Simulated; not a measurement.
TiAu (P-6m2); spin–orbit coupling, moments along [210].

```
Ti Au
1.0
     2.98648    0.00000    0.00000
    -1.49324    2.58636    0.00000
     0.00000    0.00000    4.55402
Ti Au
1 1
Cartesian
  0.0000 0.0000 0.0000
  0.0000 1.7242 2.2770
```

Geometry: a structure from the Materials Project; nothing is relaxed.

Settings: PBE, 12×12×7 k mesh, Fermi–Dirac smearing of 0.1 eV. PAW means the program on its default frozen-core files. Site moments are integrated in spheres about the atoms. Start moments (μB): Ti1 0.4.

Iteration by iteration:

```json
{"iteration": "1", "Harris–Foulkes energy less the last (meV)": "-21068.667", "density residual (eV)": "3.8e+02", "∫|m| (μB)": "0.2646"}
{"iteration": "2", "Harris–Foulkes energy less the last (meV)": "-2554.490", "density residual (eV)": "1.0e+01", "∫|m| (μB)": "0.1621"}
{"iteration": "3", "Harris–Foulkes energy less the last (meV)": "-727.728", "density residual (eV)": "4.9e+00", "∫|m| (μB)": "0.1740"}
{"iteration": "4", "Harris–Foulkes energy less the last (meV)": "-53.621", "density residual (eV)": "7.9e-01", "∫|m| (μB)": "0.2082"}
{"iteration": "5", "Harris–Foulkes energy less the last (meV)": "8.815", "density residual (eV)": "4.8e-02", "∫|m| (μB)": "0.2210"}
{"iteration": "6", "Harris–Foulkes energy less the last (meV)": "5.366", "density residual (eV)": "4.3e-03", "∫|m| (μB)": "0.2442"}
{"iteration": "7", "Harris–Foulkes energy less the last (meV)": "2.599", "density residual (eV)": "7.1e-04", "∫|m| (μB)": "0.2675"}
{"iteration": "8", "Harris–Foulkes energy less the last (meV)": "2.325", "density residual (eV)": "2.0e-04", "∫|m| (μB)": "0.2879"}
{"iteration": "9", "Harris–Foulkes energy less the last (meV)": "2.169", "density residual (eV)": "2.9e-05", "∫|m| (μB)": "0.3065"}
{"iteration": "10", "Harris–Foulkes energy less the last (meV)": "2.011", "density residual (eV)": "1.7e-05", "∫|m| (μB)": "0.3245"}
{"iteration": "11", "Harris–Foulkes energy less the last (meV)": "1.866", "density residual (eV)": "7.8e-07", "∫|m| (μB)": "0.3415"}
{"iteration": "12", "Harris–Foulkes energy less the last (meV)": "1.719", "density residual (eV)": "4.9e-07", "∫|m| (μB)": "0.3580"}
{"iteration": "13", "Harris–Foulkes energy less the last (meV)": "1.571", "density residual (eV)": "2.1e-07", "∫|m| (μB)": "0.3739"}
{"iteration": "14", "Harris–Foulkes energy less the last (meV)": "1.424", "density residual (eV)": "3.7e-07", "∫|m| (μB)": "0.3893"}
{"iteration": "15", "Harris–Foulkes energy less the last (meV)": "1.281", "density residual (eV)": "1.7e-07", "∫|m| (μB)": "0.4040"}
{"iteration": "16", "Harris–Foulkes energy less the last (meV)": "1.152", "density residual (eV)": "2.4e-07", "∫|m| (μB)": "0.4101"}
{"iteration": "17", "Harris–Foulkes energy less the last (meV)": "0.860", "density residual (eV)": "6.2e-06", "∫|m| (μB)": "0.4338"}
{"iteration": "18", "Harris–Foulkes energy less the last (meV)": "0.451", "density residual (eV)": "6.7e-04", "∫|m| (μB)": "0.4697"}
{"iteration": "19", "Harris–Foulkes energy less the last (meV)": "0.586", "density residual (eV)": "6.8e-07", "∫|m| (μB)": "0.4642"}
{"iteration": "20", "Harris–Foulkes energy less the last (meV)": "0.306", "density residual (eV)": "4.6e-06", "∫|m| (μB)": "0.5014"}
{"iteration": "21", "Harris–Foulkes energy less the last (meV)": "0.009", "density residual (eV)": "4.6e-07", "∫|m| (μB)": "0.5860"}
{"iteration": "22", "Harris–Foulkes energy less the last (meV)": "0.013", "density residual (eV)": "5.2e-07", "∫|m| (μB)": "0.5658"}
{"iteration": "23", "Harris–Foulkes energy less the last (meV)": "0.001", "density residual (eV)": "6.0e-08", "∫|m| (μB)": "0.5768"}
{"iteration": "24", "Harris–Foulkes energy less the last (meV)": "0.000", "density residual (eV)": "1.4e-08", "∫|m| (μB)": "0.5785"}
{"iteration": "25", "Harris–Foulkes energy less the last (meV)": "0.000", "density residual (eV)": "8.1e-11", "∫|m| (μB)": "0.5791"}
{"iteration": "26", "Harris–Foulkes energy less the last (meV)": "0.000", "density residual (eV)": "1.6e-09", "∫|m| (μB)": "0.5793"}
{"iteration": "27", "Harris–Foulkes energy less the last (meV)": "0.000", "density residual (eV)": "7.8e-11", "∫|m| (μB)": "0.5794"}
```

Site moments (μB): Ti1 (0.36, 0.21, 0.00); Au2 (0.01, 0.01, 0.00). Cell moment 0.58 μB.

The runs typed with the search for lower states off end where their start leads. These are results for the start and cell typed. The real compound can order otherwise, in a larger cell, or not at all, since semilocal functionals at zero temperature often overstate magnetism.

Timing: the run behind this (2 atoms in its input) needed 2.5 min of wall time on 2 threads of Arm Neoverse V1, with a peak memory of 0.88 GiB. The command was `dft run input.yaml --threads 2 --pin off --max-ram 4096MiB --backend cpu --events-out ev --progress --plain --runs-dir out`. The host was shared with other jobs. The program was a development build.
